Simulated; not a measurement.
## GdBPd3

```xyz
5
Lattice="4.1460 0.0000 0.0000 0.0000 4.1460 0.0000 0.0000 0.0000 4.1460" Properties=species:S:1:pos:R:3 pbc="T T T"
Gd    0.0000    0.0000    0.0000
B     2.0730    2.0730    2.0730
Pd    0.0000    2.0730    2.0730
Pd    2.0730    0.0000    2.0730
Pd    2.0730    2.0730    0.0000
```

Atom numbers follow the list: Gd1, B2, Pd3, Pd4, Pd5.

The cell comes from COD entry 1511166, which wasn't checked; take it as a given geometry.

Semilocal functionals without a Hubbard term describe localised f shells poorly; where the shell is localised, the real material differs.

The magnetic state is the one reached from the start moments; no search over orders was made, so it needn't be the ground state.

No spin–orbit coupling, which matters for the heavy atoms here.

Levels of theory: DFT, PBE, all-electron LAPW, scalar-relativistic; DFT, PBE, PAW with the program's default frozen-core files, scalar-relativistic.

For LAPW: a Γ-centred 8×8×8 k mesh, Fermi–Dirac smearing of 0.03 eV, basis error target 1 meV/atom, spin-polarised from start moments Gd1 7 μB. PAW takes a cutoff of 420 eV at this cell. The runs share mesh, smearing and spin set-up. Values come from LAPW unless marked.

```
Pressure at this cell                                                                                                  : 25.6 GPa
Band gap                                                                                                               : none: bands cross the Fermi level, a metal
Moment of the cell                                                                                                     : 7.10 μB
Moments in the spheres                                                                                                 : Gd1 6.91, B2 0.00, Pd3 0.02 μB
Density of states at the Fermi level (0.2 eV bin)                                                                      : 3.27 states/eV per cell
Löwdin charges (with 0.53 e of the cell spilling out of the atomic basis, so their sizes and signs hang on that basis) : Gd1 -0.36, B2 -1.62, Pd3 0.84 e
Bader charges (from the PAW run)                                                                                       : Gd1 +1.56, B2 +0.03, Pd3 -0.53 e
Volume per atom                                                                                                        : 96.2 bohr³
```

Of two timed runs behind this (inputs of 5 atoms), the shorter needed 24 s of wall time and the longer 63 s, on 2 threads (processor not recorded). The program was a development build.
